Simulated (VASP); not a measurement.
Runs of VASP 6.6.1 on TiRh. All rows change the cell; the cell of one of them follows. The structure is orthorhombic, space group Pmmm (No. 47). Conventional cell: a = 2.877 Å, b = 2.993 Å, c = 3.447 Å, α = 90.00°, β = 90.00°, γ = 90.00°. Ti (site symmetry mmm) is surrounded by 8 Rh at 2.70 Å and 4 Ti at 2.88 to 2.99 Å. Rh (site symmetry mmm) is surrounded by 8 Ti at 2.70 Å and 4 Rh at 2.88 to 2.99 Å. 

```tsv
cell	further INCAR settings	gap on the mesh (eV)	pressure (GPa)
uniaxial strain along a, b, c and atoms relaxed: -3.0 %	ALGO = Fast; EDIFF = 1e-07; NBANDS = 20	none	1.9
uniaxial strain along a, b, c and atoms relaxed: -2.0 %	ALGO = Fast; EDIFF = 1e-07; NBANDS = 20	none	1.1
uniaxial strain along a, b, c and atoms relaxed: -2.0 %	ALGO = Fast; EDIFF = 1e-06; NBANDS = 20	none	1.9
uniaxial strain along a, b, c and atoms relaxed: -3.0 %	ALGO = Fast; EDIFF = 1e-06; NBANDS = 20	none	3.1
uniaxial strain along a, b, c and atoms relaxed: +2.0 %	ALGO = Fast; EDIFF = 1e-06; NBANDS = 20	none	(a)
uniaxial strain along a, b, c and atoms relaxed: +2.0 %	ALGO = Fast; EDIFF = 1e-07; NBANDS = 20	none	-0.7
```

Alike in all rows: task single point; level PBE; potentials or basis VASP PAW PBE potentials, release 64 (Ti_sv, Rh_pv); no spin polarisation; k mesh 14 × 14 × 12; cutoff (eV) 520; smearing gaussian 0.1 eV.

Task: Fill in the values left out.

Result: (a) -1.8.

A k mesh can miss the band edges, and the runs leave out spin-orbit coupling on Rh.

A gap of «none» marks a metal or a gap under the smearing width.

Time and hardware: 6 timed runs behind this (PBE single point; inputs of 2 atoms) took 5.8 to 8.2 min of wall time each (median 6.8 min), on one MPI rank of Intel Xeon Platinum 8559C (Emerald Rapids). Launch command: `mpirun -np 1 vasp_std > vasp.out`. The hosts were shared, so the times are rough.
